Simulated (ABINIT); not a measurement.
HfPd, 2 atoms in the cell. The structure is cubic, space group Pm-3m (No. 221). The conventional cell has a = 3.306 Å, b = 3.306 Å, c = 3.306 Å, α = 90.00°, β = 90.00°, γ = 90.00°. Hf (site symmetry m-3m) is surrounded by 8 Pd at 2.86 Å. Around Pd (site symmetry m-3m) lie 8 Hf at 2.86 Å. The cell comes from a database or a generator and needn't be the stable form of this composition.

| Property | Result |
| --- | --- |
| Program | ABINIT 10.8.3 (patched build) |
| Task | band structure |
| Functional | HCTH407 |
| Potentials or basis | JTH PAW PBE v2.0 |
| Cutoff | 626 eV |
| k mesh | 8 × 8 × 8 |
| Occupations | fermi-dirac, width 0.05 eV |
| Spin | no spin polarisation |
| Fine-grid cutoff | 1224.51 eV |
| Exchange and correlation inside the PAW spheres | full angular mesh (pawxcdev 0, this build's default; the released program takes 1) |

Potentials or basis: JTH PAW PBE v2.0.

The run is started by

```console
$ abinit run.abi > log 2>&1
```

Hardware: 1 thread of Arm Neoverse V1, with other jobs on the host.

Problem. Estimate the wall time of this run.

Solution. It took 120 s on 1 thread of Arm Neoverse V1, with other jobs on the host, peak memory 0.14 GiB. Counts: scf iterations 25, mpi ranks 1, k points 35, bands 19, plane waves 1300.
